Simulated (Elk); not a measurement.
# Cu L3-edge absorption of ZrCu

```
Zr Cu
1.0
     3.25266    0.00000    0.00000
     0.00000    3.25266    0.00000
     0.00000    0.00000    3.25266
Zr Cu
1 1
Direct
  0.50000 0.50000 0.50000
  0.00000 0.00000 0.00000
```

Atom numbers follow the list: Zr1, Cu2.

Conventional cell: a = 3.253 Å, b = 3.253 Å, c = 3.253 Å, α = 90.00°, β = 90.00°, γ = 90.00°. Zr (atom 1) has 8 Cu at 2.82 Å as nearest neighbours. Cu (atom 2) has 8 Zr at 2.82 Å as nearest neighbours.

Structure from Materials Project entry mp-2210 (possibly hypothetical), not relaxed further.

Spin polarisation is left out, and whether a magnetic state lies lower isn't shown here.

The calculation used DFT, PBE, all-electron APW+lo, Dirac cores, scalar-relativistic bands with second-variational spin-orbit coupling in Elk 11.2.3 with local patches.

The runs use a Γ-centred 9×9×9 k mesh, Fermi–Dirac smearing of 0.272 eV, R·Kmax = 8 on the mean sphere radius, lmax = 10, no spin polarisation; no run of a second program bears this one out, and levels, gaps and moments can depend on Elk's basis and start; second-variational spin–orbit splittings of p shells run somewhat low.

The Cu 2p shell is put among the bands by a local orbital, and Im ε is summed over dipole transitions between independent particles: no core hole and no many-body shifts, Lorentzian width 0.27 eV, then smoothed by a Gaussian of σ = 0.45 eV. The mean is that of the xx, yy and zz components. Energies count from the threshold (the core level to the lowest empty state), 909 eV on the Kohn–Sham scale; measured edges lie higher. Transitions from the deeper spin–orbit partner start 20.2 eV higher and lie outside the range shown. Heights depend on the basis, and the smearing of the occupations adds weight just under the threshold. Peak positions grow less certain, by 1 to 2 eV, past some 12 eV over an onset, and fine ripples come from the finite k mesh.

Intensity scaled to 100 at the maximum of the mean:

| E − threshold (eV) | mean |
| --- | --- |
| -1.4 | 13 |
| -0.2 | 65 |
| 1.0 | 74 |
| 2.2 | 83 |
| 3.4 | 84 |
| 4.6 | 29 |
| 5.8 | 21 |
| 7.0 | 20 |
| 8.2 | 26 |
| 9.3 | 39 |
| 10.5 | 53 |
| 11.7 | 49 |
| 12.9 | 52 |
| 14.1 | 45 |
| 15.3 | 40 |
| 16.5 | 34 |
| 17.7 | 50 |

(1) List the distinct peaks of the mean spectrum (prominence of 5 units or more within this range), on the full energy grid.

Answers

(1) 2.8 eV (100), 10.9 eV (55).

Cost: the Elk run behind this (2 atoms in its input) needed 8.5 min of wall time on one thread (processor not recorded).
